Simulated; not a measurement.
# CrB2 (P6/mmm): a series of runs

One crystal, CrB2, is run at these levels: LDA; tasks: single point, equation of state.

Everything below comes from runs of the program. Logs are shortened: lines on timing, memory, paths and dates and some standing lists are left out, and cuts for length are marked.

### Step 1. The crystal as given

It takes space group P6/mmm (No. 191, hexagonal). The conventional cell has a = 2.970 Å, b = 2.970 Å, c = 3.070 Å, α = 90.00°, β = 90.00°, γ = 120.00°. Cr (site symmetry 6/mmm) is surrounded by 12 B at 2.30 Å. B (site symmetry -6m2) is surrounded by 3 B at 1.71 Å.

### Step 2. Single point, LDA, collinear spin, ferromagnetic start, 7.35 Å³/atom (volume scaled by 0.94)

input.yaml reads:

```yaml
crystal:
  lattice:
    - [2.9093707429, 0.0, 0.0]
    - [-1.4546853714, 2.5195889723, 0.0]
    - [0.0, 0.0, 3.0073293538]
  atoms:
    - { symbol: Cr, position: [0.0, 0.0, 0.0], spin: 3.0 }
    - { symbol: B, position: [0.6666666667, 0.3333333333, 0.5] }
    - { symbol: B, position: [0.3333333333, 0.6666666667, 0.5] }
kpoints:
  mp_grid: { grid: [10, 10, 9] }
scf:
  occupations: { method: fermi_dirac, width: 0.05 }
hamiltonian:
  xc: lda
  pseudopotentials: { kind: all_electron, lapw: { basis_error: 0.002 } }
magnetization:
  spin_polarized: true
output:
  forces: true
  stress: true
  eigenvalues: true
```

Potentials or basis: all-electron LAPW, scalar-relativistic.

Run with:

```bash
dft run input.yaml --threads 4 --pin off --max-ram 12288MiB --backend cpu --events-out ev --progress --plain --runs-dir out
```

The log of the run:

```text
Warning: RAYON_NUM_THREADS=4 ignored (pool sized by the plan → 4); use --threads N
LAPW: plane waves up to 9.037 Å⁻¹, error target 2.0e-3 eV per atom; small_component_spin mean_spin; B in spheres of 0.840 Å, 5 of its electrons in bands, Dirac shells []; Cr in spheres of 1.200 Å, 14 of its electrons in bands, Dirac shells [] (how accurate: hamiltonian.pseudopotentials.lapw.basis_error, Limitations)
Engine: dft, aarch64-unknown-linux-gnu
Pseudopotentials: kind: all_electron
Pseudopotential: Cr, LAPW, valence charge 14, lapw/all_electron/scalar/gaussian/Cr, Koelling and Harmon's equation, gaussian nucleus
Pseudopotential: B, LAPW, valence charge 5, lapw/all_electron/scalar/gaussian/B, Koelling and Harmon's equation, gaussian nucleus
Functional definition: SPW92
  exchange = slater_x
  correlation = pw_c
Crystal: 3 atoms, lattice volume = 22.045 Å³
Basis set: ecut = 311.18447693223897 eV, 267 PW (Γ), exchange–correlation at level 2
Bands: 18, of which v1, the nominal top of the filled ones, is band 12 counted from 1 (11 counted from 0)
Symmetry: 24 space group operations
Space group: P6/mmm (ITA 191), of the structure as read, at distance tolerance 2.8e-5 Å
Magnetic group: BNS 191.233 (UNI 1463), of the structure as read, at distance tolerance 2.8e-5 Å
k-points: 70 of 900
Non-local potential: Cr, projectors of the file, none
Non-local potential: B, projectors of the file, none
Initial density: superposition of atomic densities (chi_scale 0.1, normalization cell)
Starting moments: Σ|m| = 3 μB on 1 of 3 sites
Initial wavefunctions: plane waves of lowest kinetic energy (no species holds an atomic orbital)
Functional: x = slater, c = lda
iter 1 solved again at ethr=2.70e-2 eV; its pass at ethr=1.00e-1 eV (dr2=6.49e0 eV) is discarded
SCF iter   1: F=—  HF=-29882.942780 eV  |F-HF|=—  |Δ(HF+E_count)|=         —  Δρ=1.28e-1 (↑1.28e-1 ↓5.92e-2)  dr2=6.50e0  dr2_m=1.05e0  M=0.789 μB ∫|m|=0.792 μB  β_m=0.30  ethr=2.70e-2  ⟨swp⟩=2.0  Hψ=18294  notcnv=0
Mixer restart at iter 1: flushing history
preconditioner: auto → none  [metal: Δε(μ)=0.033 eV  Ē_g=10.939 eV  σ=0.050 eV  W_gap=0.17  n_scr=8 (ndim 8)  ℏωp=27.4 eV  f_vac=0.000  D(μ)=1.78/eV (n_scr^D=20)  sad-step TF]
SCF iter   2: F=—  HF=-29882.705185 eV  |F-HF|=—  |Δ(HF+E_count)|=   2.38e-1  Δρ=6.66e-2 (↑6.66e-2 ↓3.74e-2)  dr2=1.55e0  dr2_m=3.72e-1  M=0.955 μB ∫|m|=0.965 μB  β_m=0.40  ethr=2.70e-2  ⟨swp⟩=2.1  Hψ=7013  notcnv=0
SCF iter   3: F=—  HF=-29882.552147 eV  |F-HF|=—  |Δ(HF+E_count)|=   1.53e-1  Δρ=3.84e-2 (↑3.84e-2 ↓2.08e-2)  dr2=3.39e-1  dr2_m=1.44e-1  M=0.759 μB ∫|m|=0.769 μB  β_m=0.59  ethr=6.44e-3  ⟨swp⟩=2.5  Hψ=7223  notcnv=0
iter 4 solved again at ethr=1.61e-5 eV; its pass at ethr=1.41e-3 eV (dr2=3.86e-3 eV) is discarded
SCF iter   4: F=—  HF=-29882.494694 eV  |F-HF|=—  |Δ(HF+E_count)|=         —  Δρ=2.80e-3 (↑2.80e-3 ↓1.59e-3)  dr2=3.84e-3  dr2_m=2.88e-4  M=0.562 μB ∫|m|=0.570 μB  β_m=0.63  ethr=1.61e-5  ⟨swp⟩=2.1  Hψ=12539  notcnv=0
the basis was enlarged: its passes take 240.7 KiB over the memory plan, 4 of 4 planned eigensolver slots
SCF iter   5: F=—  HF=-29882.496280 eV  |F-HF|=—  |Δ(HF+E_count)|=   1.59e-3  Δρ=1.88e-3 (↑1.88e-3 ↓1.71e-3)  dr2=3.29e-3  dr2_m=9.73e-5  M=0.556 μB ∫|m|=0.562 μB  β_m=0.66  ethr=1.60e-5  ⟨swp⟩=3.0  Hψ=7195  notcnv=0
SCF iter   6: F=—  HF=-29882.498516 eV  |F-HF|=—  |Δ(HF+E_count)|=   2.24e-3  Δρ=5.84e-4 (↑5.84e-4 ↓5.41e-4)  dr2=1.74e-5  dr2_m=6.00e-5  M=0.531 μB ∫|m|=0.535 μB  β_m=0.83  ethr=1.37e-5  ⟨swp⟩=3.0  Hψ=6773  notcnv=0
SCF iter   7: F=—  HF=-29882.498519 eV  |F-HF|=—  |Δ(HF+E_count)|=   2.58e-6  Δρ=2.30e-4 (↑2.29e-4 ↓2.30e-4)  dr2=1.26e-5  dr2_m=8.42e-6  M=0.523 μB ∫|m|=0.527 μB  β_m=0.78  ethr=7.24e-8  ⟨swp⟩=3.0  Hψ=7316  notcnv=0
SCF iter   8: F=—  HF=-29882.498510 eV  |F-HF|=—  |Δ(HF+E_count)|=         —  Δρ=6.49e-5 (↑6.49e-5 ↓4.70e-5)  dr2=1.45e-6  dr2_m=4.10e-7  M=0.525 μB ∫|m|=0.528 μB  β_m=0.78  ethr=5.25e-8  ⟨swp⟩=3.0  Hψ=6759  notcnv=0
Mixer restart at iter 8: flushing history
SCF iter   9: F=—  HF=-29882.498510 eV  |F-HF|=—  |Δ(HF+E_count)|=   1.13e-7  Δρ=4.01e-5 (↑4.01e-5 ↓2.58e-5)  dr2=1.52e-6  dr2_m=1.50e-8  M=0.525 μB ∫|m|=0.528 μB  β_m=0.65  ethr=6.04e-9  ⟨swp⟩=3.0  Hψ=7222  notcnv=0
SCF iter  10: F=—  HF=-29882.498509 eV  |F-HF|=—  |Δ(HF+E_count)|=   2.61e-7  Δρ=2.12e-5 (↑2.12e-5 ↓1.12e-5)  dr2=2.28e-7  dr2_m=2.29e-8  M=0.525 μB ∫|m|=0.528 μB  β_m=0.54  ethr=6.04e-9  ⟨swp⟩=3.0  Hψ=6718  notcnv=0
SCF iter  11: F=—  HF=-29882.498509 eV  |F-HF|=—  |Δ(HF+E_count)|=   8.61e-8  Δρ=9.10e-6 (↑9.10e-6 ↓5.92e-6)  dr2=6.09e-8  dr2_m=3.37e-9  M=0.525 μB ∫|m|=0.528 μB  β_m=0.60  ethr=9.49e-10  ⟨swp⟩=2.0  Hψ=6397  notcnv=0
SCF iter  12: F=—  HF=-29882.498509 eV  |F-HF|=—  |Δ(HF+E_count)|=   1.09e-8  Δρ=1.86e-6 (↑1.86e-6 ↓1.61e-6)  dr2=2.35e-9  dr2_m=2.58e-10  M=0.525 μB ∫|m|=0.528 μB  β_m=0.80  ethr=2.54e-10  ⟨swp⟩=2.0  Hψ=6399  notcnv=0
SCF iter  13: F=-29882.498509 eV  HF=-29882.498509 eV  |F-HF|=5.38e-10  |Δ(HF+E_count)|=  9.97e-10  Δρ=7.92e-7 (↑7.92e-7 ↓4.19e-7)  dr2=2.13e-10  dr2_m=3.50e-11  M=0.525 μB ∫|m|=0.528 μB  ethr=9.78e-12  ⟨swp⟩=2.1  Hψ=6414  notcnv=0
SCF 1 converged in 13 iterations: F = -29882.498509 eV  dr2 = 2.13e-10
SCF converged after 13 iterations
Magnetization: 0.5248 μB (12.2624 up, 11.7376 down)
Absolute magnetization: 0.5282 μB (∫|ρ↑−ρ↓|)
Spin contamination: 0.0044 ħ² per cell (⟨S²⟩ above its minimum at these occupations)
Per-site moments (μB) at R_I (Å): [(0.5010706779000476, 1.2002564128328743), (0.0018952279520547677, 0.8398629782648337), (0.0018952279520547677, 0.8398629782648337)]
Free energy (F): -29882.498509 eV
Harris-Foulkes:  -29882.498509 eV  (|F-HF|=5.38e-10)
Internal energy: -29882.478465 eV  (E = F + TS)
E sigma→0 (E₀):  -29882.488487 eV
Entropy (-TS):   -0.020044 eV (-6.681 meV/atom)
Fermi energy:    17.972640 eV
--- Per-component energies (eV) ---
  E_band       = -725.033339
  E_kinetic    = 30188.335588
  E_xc         = -1484.714486
  E_electrostatic = -58586.099568  (all electrons and nuclei)
  E_smearing   = -0.020044  (= −TS)
  E_closure    = 0.000000  (closes the sum)
  E_atoms      = -29855.777703  (free atoms, spherical and without spin; not in F)
  Σ components = -29882.498509   (vs F -29882.498509, Δ=0.00e0)
  Basis errors (estimates in eV, not in F): energy 7.7e-4 per atom: plane waves 7.2e-4 (3.8e-4 summed), levels above the bands 4.4e-77, relativity 4.6e-9, radial functions 5.7e-5, core shells 2.4e-7; eigenvalues (radial functions only) 1.1e-5; not estimated: angular momenta, meshes, grids; target (lapw.basis_error) 2.0e-3; muffin-tin radii B 0.840 Å, Cr 1.200 Å
--- Forces (eV/Å), atoms counted from 1 ---
  atom   1  Cr     0.00000000    -0.00000000     0.00000000
  atom   2  B      0.00000000     0.00000000    -0.00000000
  atom   3  B     -0.00000000    -0.00000000     0.00000000
  max |Σ_I F_I| component: 5.55e-17 eV/Å
--- Stress (GPa, compression-positive) ---
       -0.416375      -0.000000       0.000000
       -0.000000      -0.416375      -0.000000
        0.000000      -0.000000     -12.262199
  P = ⅓ Tr σ = -4.3650 GPa (-43.650 kbar)
--- Band table (eV; the first three rows and the last of 140) ---
  k-point 0 ↑: bands = ["-153.3766", "-153.3466", "-53.8354", "-25.6319", "-25.4159", "-25.4159", "2.8059", "13.8678", "13.8678", "14.1383", "14.9481", "17.5547", "17.5547", "20.2363", "20.2363", "23.2840", "23.2840", "25.7134"]
  k-point 1 ↑: bands = ["-153.3766", "-153.3466", "-53.8342", "-25.6471", "-25.4146", "-25.4146", "2.9873", "13.0513", "14.0114", "14.0114", "15.7076", "17.2668", "17.2668", "19.9708", "19.9708", "23.8021", "23.8021", "25.5257"]
  k-point 2 ↑: bands = ["-153.3766", "-153.3466", "-53.8312", "-25.6855", "-25.4112", "-25.4112", "3.5068", "11.4471", "14.4354", "14.4354", "16.5193", "16.6730", "16.6730", "19.2477", "19.2477", "25.0431", "25.0431", "25.1411"]
  k-point 69 ↓: bands = ["-153.3623", "-153.3585", "-53.2738", "-25.1288", "-25.0960", "-25.0864", "7.9667", "8.9768", "10.8985", "13.1770", "13.5387", "18.7628", "19.8101", "20.3590", "20.8545", "21.3942", "24.1704", "29.1485"]
```

Run time: 8.1 s. Hardware: 4 threads of Arm Neoverse V1, shared host; peak memory 0.43 GiB.

What came out:

* Free energy: -29882.4985 eV
* Pressure: -4.4 GPa
* Band gap on the k mesh: none (metal or under the smearing width)
* Net moment: 0.52 μB per cell
* Absolute moment: 0.53 μB per cell
* Site moments: Cr +0.50; B +0.00 μB

Caveat: a cell with one magnetic atom can't hold antiferromagnetic order, which such compounds often take.

### Step 3. Single point, LDA, collinear spin, ferromagnetic start, 7.50 Å³/atom (volume scaled by 0.96)

Changes to input.yaml since step 2:

```diff
@@ -2,5 +2,5 @@
   lattice:
-    - [2.9093707429, 0.0, 0.0]
-    - [-1.4546853714, 2.5195889723, 0.0]
-    - [0.0, 0.0, 3.0073293538]
+    - [2.9298599443, 0.0, 0.0]
+    - [-1.4649299722, 2.5373331413, 0.0]
+    - [0.0, 0.0, 3.0285084273]
   atoms:
```

Potentials or basis: all-electron LAPW, scalar-relativistic.

Run with:

```bash
dft run input.yaml --threads 4 --pin off --max-ram 12288MiB --backend cpu --events-out ev --progress --plain --runs-dir out
```

It took 7.3 s on 4 threads of Arm Neoverse V1, shared host; peak memory 0.44 GiB.

The run converged. Its results:

* Free energy: -29882.4769 eV
* Pressure: -10.3 GPa
* Band gap on the k mesh: none (metal or under the smearing width)
* Net moment: 0.58 μB per cell
* Absolute moment: 0.59 μB per cell
* Site moments: Cr +0.56; B +0.00 μB

Caveat: a cell with one magnetic atom can't hold antiferromagnetic order, which such compounds often take.

### Step 4. Single point, LDA, collinear spin, ferromagnetic start, 7.66 Å³/atom (volume scaled by 0.98)

Changes to input.yaml since step 3:

```diff
@@ -2,5 +2,5 @@
   lattice:
-    - [2.9298599443, 0.0, 0.0]
-    - [-1.4649299722, 2.5373331413, 0.0]
-    - [0.0, 0.0, 3.0285084273]
+    - [2.9500665135, 0.0, 0.0]
+    - [-1.4750332567, 2.5548325435, 0.0]
+    - [0.0, 0.0, 3.0493953523]
   atoms:
```

Run with:

```bash
dft run input.yaml --threads 4 --pin off --max-ram 12288MiB --backend cpu --events-out ev --progress --plain --runs-dir out
```

It took 7.9 s on 4 threads of Arm Neoverse V1, shared host; peak memory 0.43 GiB.

The run converged. Its results:

```yaml
Free_energy: -29882.4389 eV
Pressure: -15.4 GPa
Band_gap_on_the_k_mesh: none (metal or under the smearing width)
Net_moment: 0.69 μB per cell
Absolute_moment: 0.70 μB per cell
Site_moments: Cr +0.67; B -0.00 μB
```

Caveat: a cell with one magnetic atom can't hold antiferromagnetic order, which such compounds often take.

### Step 5. Single point, LDA, collinear spin, ferromagnetic start, 7.82 Å³/atom

Changes to input.yaml since step 4:

```diff
@@ -2,5 +2,5 @@
   lattice:
-    - [2.9500665135, 0.0, 0.0]
-    - [-1.4750332567, 2.5548325435, 0.0]
-    - [0.0, 0.0, 3.0493953523]
+    - [2.97, 0.0, 0.0]
+    - [-1.485, 2.5720954492, 0.0]
+    - [0.0, 0.0, 3.07]
   atoms:
```

Run with:

```bash
dft run input.yaml --threads 4 --pin off --max-ram 12288MiB --backend cpu --events-out ev --progress --plain --runs-dir out
```

It took 7.5 s on 4 threads of Arm Neoverse V1, shared host; peak memory 0.44 GiB.

It converged, with:

- Free energy: -29882.3873 eV
- Pressure: -19.7 GPa
- Band gap on the k mesh: none (metal or under the smearing width)
- Net moment: 0.86 μB per cell
- Absolute moment: 0.88 μB per cell
- Site moments: Cr +0.84; B -0.00 μB

Caveat: a cell with one magnetic atom can't hold antiferromagnetic order, which such compounds often take.

### Step 6. Single point, LDA, collinear spin, ferromagnetic start, 7.97 Å³/atom (volume scaled by 1.02)

Changes to input.yaml since step 5:

```diff
@@ -2,5 +2,5 @@
   lattice:
-    - [2.97, 0.0, 0.0]
-    - [-1.485, 2.5720954492, 0.0]
-    - [0.0, 0.0, 3.07]
+    - [2.9896694474, 0.0, 0.0]
+    - [-1.4948347237, 2.5891296903, 0.0]
+    - [0.0, 0.0, 3.0903317183]
   atoms:
```

Potentials or basis: all-electron LAPW, scalar-relativistic.

Run with:

```bash
dft run input.yaml --threads 4 --pin off --max-ram 12288MiB --backend cpu --events-out ev --progress --plain --runs-dir out
```

Wall time 7.2 s (4 threads of Arm Neoverse V1, shared host); peak memory 0.43 GiB.

The run converged. Its results:

| Quantity | Value |
| --- | --- |
| Free energy | -29882.3238 eV |
| Pressure | -23.7 GPa |
| Band gap on the k mesh | none (metal or under the smearing width) |
| Net moment | 0.99 μB per cell |
| Absolute moment | 1.03 μB per cell |
| Site moments | Cr +0.98; B -0.01 μB |

Caveat: a cell with one magnetic atom can't hold antiferromagnetic order, which such compounds often take.

### Step 7. Single point, LDA, collinear spin, ferromagnetic start, 8.13 Å³/atom (volume scaled by 1.04)

Changes to input.yaml since step 6:

```diff
@@ -2,5 +2,5 @@
   lattice:
-    - [2.9896694474, 0.0, 0.0]
-    - [-1.4948347237, 2.5891296903, 0.0]
-    - [0.0, 0.0, 3.0903317183]
+    - [3.0090834293, 0.0, 0.0]
+    - [-1.5045417147, 2.6059426919, 0.0]
+    - [0.0, 0.0, 3.1103993697]
   atoms:
```

Run with:

```bash
dft run input.yaml --threads 4 --pin off --max-ram 12288MiB --backend cpu --events-out ev --progress --plain --runs-dir out
```

Run time: 7.1 s. Hardware: 4 threads of Arm Neoverse V1, shared host; peak memory 0.42 GiB.

The run converged. Its results:

- Free energy: -29882.2494 eV
- Pressure: -27.0 GPa
- Band gap on the k mesh: none (metal or under the smearing width)
- Net moment: 1.14 μB per cell
- Absolute moment: 1.21 μB per cell
- Site moments: Cr +1.14; B -0.01 μB

Caveat: a cell with one magnetic atom can't hold antiferromagnetic order, which such compounds often take.

### Step 8. Single point, LDA, collinear spin, ferromagnetic start, 8.29 Å³/atom (volume scaled by 1.06)

Changes to input.yaml since step 7:

```diff
@@ -2,5 +2,5 @@
   lattice:
-    - [3.0090834293, 0.0, 0.0]
-    - [-1.5045417147, 2.6059426919, 0.0]
-    - [0.0, 0.0, 3.1103993697]
+    - [3.0282500826, 0.0, 0.0]
+    - [-1.5141250413, 2.6225415005, 0.0]
+    - [0.0, 0.0, 3.1302113648]
   atoms:
```

Run with:

```bash
dft run input.yaml --threads 4 --pin off --max-ram 12288MiB --backend cpu --events-out ev --progress --plain --runs-dir out
```

Wall time 7 s (4 threads of Arm Neoverse V1, shared host); peak memory 0.43 GiB.

The run converged. Its results:

```yaml
Free_energy: -29882.1655 eV
Pressure: -30.3 GPa
Band_gap_on_the_k_mesh: none (metal or under the smearing width)
Net_moment: 1.24 μB per cell
Absolute_moment: 1.33 μB per cell
Site_moments: Cr +1.25; B -0.02 μB
```

Caveat: a cell with one magnetic atom can't hold antiferromagnetic order, which such compounds often take.

### Step 9. Equation of state, LDA, collinear spin, ferromagnetic start

Potentials or basis: all-electron LAPW, scalar-relativistic.

This step only gathers the single runs of the series.

What came out:

| Item | Value |
| --- | --- |
| Equilibrium volume | 7.24 Å³/atom (rough: see the caveat) |
| Bulk modulus at fixed shape and positions | 310 GPa (rough) |

Energy against volume, from the lowest point:
```tsv
volume (Å³/atom)	energy (meV/atom)
7.348	0.00
7.505	7.22
7.661	19.86
7.817	37.05
7.974	58.23
8.130	83.03
8.286	111.00
```

Caveat: the minimum lies near or beyond the end of the volumes run; the cell was scaled at fixed shape and fractional positions, which overstates the stiffness of a crystal with free parameters, most of all of layers and chains.
